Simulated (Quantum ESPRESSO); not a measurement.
# HgS under changes of volume

One of the cells (25.047 Å³/atom); the others are scaled copies at fixed shape and fractional positions:

```
Hg S
1.0
     0.00000    2.92585    2.92585
     2.92585    0.00000    2.92585
     2.92585    2.92585    0.00000
Hg S
1 1
Cartesian
  0.0000 0.0000 0.0000
  4.3888 4.3888 4.3888
```

Measurements of this composition are mostly on another form, of space group No. 152.

- Program: Quantum ESPRESSO 7.5
- Functional: PBE
- Potentials or basis: SSSP 1.3 efficiency PBE
- Cutoff: 816 eV
- Density cutoff: 5987 eV
- k mesh: 8 × 8 × 8
- Occupations: fermi-dirac, width 0.05 eV
- Spin: no spin polarisation

```tsv
volume (Å³/atom)	energy over the lowest point (meV/atom)	pressure (GPa)
23.544	80.94	9.0
24.045	55.56	7.2
24.546	35.64	5.5
25.047	?	?
25.548	9.96	2.7
26.049	3.23	1.5
26.550	0.00	0.5
```

Task: What does the run at 25.047 Å³/atom give?

Result: Energy over the lowest point 20.62 meV/atom; pressure 4.0 GPa.

Worked out: A Birch-Murnaghan fit of order 3 (a polynomial in V^(-2/3)) to the other rows has its minimum at 26.81 Å³/atom, just outside them, with B0 = V·E''(V) = 51 GPa and B' = 4.9. It gives 20.61 meV/atom at 25.047 Å³/atom, against the run's 20.62, and -dE/dV = 4.1 GPa, against 4.0.

Energies are extrapolated to zero smearing.

Time and hardware: 7 timed runs behind this (PBE single point; inputs of 2 atoms) took 17 to 18 s of wall time each (median 18 s), on 2 MPI ranks of Arm Neoverse V2. Launch command: `OMP_NUM_THREADS=1 mpirun -n 2 pw.x -nk 2 -in pw.in > pw.out`. The hosts were shared, so the times are rough.
